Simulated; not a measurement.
## SnSb: do energies and stresses tell the same story?

Computed with an electronic-structure code, DFT PBE, scalar-relativistic, plane waves, PAW.

Settings: cutoff 420 eV, Γ-centred mesh 12×12×12 on the computed 2-atom cell, Gaussian smearing of 0.10 eV; no spin polarisation.

Relaxed cell: R-3m, a = 4.371 Å, b = 4.371 Å, c = 10.739 Å, α = 90.00°, β = 90.00°, γ = 120.00°, 2 atoms in the primitive cell. Whether it is the stable form of this composition wasn't checked.

Energies at zero smearing and pressures from the stress tensor, at volumes with shape and atoms relaxed:
```json
{"V (Å³/atom)": "26.067", "E − E(first) (meV/atom)": "0.00", "P (GPa)": "8.95"}
{"V (Å³/atom)": "26.956", "E − E(first) (meV/atom)": "-41.39", "P (GPa)": "6.09"}
{"V (Å³/atom)": "27.844", "E − E(first) (meV/atom)": "-68.20", "P (GPa)": "3.69"}
{"V (Å³/atom)": "28.733", "E − E(first) (meV/atom)": "-82.83", "P (GPa)": "1.68"}
{"V (Å³/atom)": "29.622", "E − E(first) (meV/atom)": "-87.25", "P (GPa)": "0.01"}
{"V (Å³/atom)": "30.510", "E − E(first) (meV/atom)": "-83.14", "P (GPa)": "-1.40"}
{"V (Å³/atom)": "31.399", "E − E(first) (meV/atom)": "-71.90", "P (GPa)": "-2.56"}
{"V (Å³/atom)": "32.584", "E − E(first) (meV/atom)": "-47.99", "P (GPa)": "-3.82"}
```

**Question.** Check P = −dE/dV between neighbouring volumes, and get the bulk modulus from the pressures alone.

**Answer.** With 1 eV/Å³ = 160.2 GPa:
| middle V (Å³/atom) | −ΔE/ΔV (GPa) | mean P (GPa) |
| --- | --- | --- |
| 26.511 | 7.463 | 7.520 |
| 27.400 | 4.834 | 4.891 |
| 28.289 | 2.637 | 2.688 |
| 29.177 | 0.798 | 0.845 |
| 30.066 | -0.742 | -0.695 |
| 30.955 | -2.025 | -1.978 |
| 31.991 | -3.233 | -3.188 |

The two differ by 0.06 GPa at most. The mean of two end pressures misses the average over a step by about ΔV² P″/12, up to 0.04 GPa here; with that taken off 0.03 GPa remains. The stress is the derivative of the free energy, not of the energy at zero smearing, and with free energies 0.00 GPa remains. Around V = 29.622 Å³/atom, the two neighbours give B = −V ΔP/ΔV = 29.622 × 3.08 / 1.777 = 51.3 GPa, against B0 = 51.1 GPa from the Birch–Murnaghan fit of the energies.

Wall times with 2 atoms in the input, where recorded: PBE fixed-volume relaxation (7 runs), 21 to 31 s each; PBE single point, 45 s; PBE cell relaxation, 55 s. They ran on one thread of Arm Neoverse V1. Launch command: `dft run input.yaml --threads 1 --pin off --max-ram 2560MiB --backend cpu --events-out ev --progress --plain --runs-dir out`. Each time covers all that its run computed. The hosts were shared with other jobs. The program was a development build.
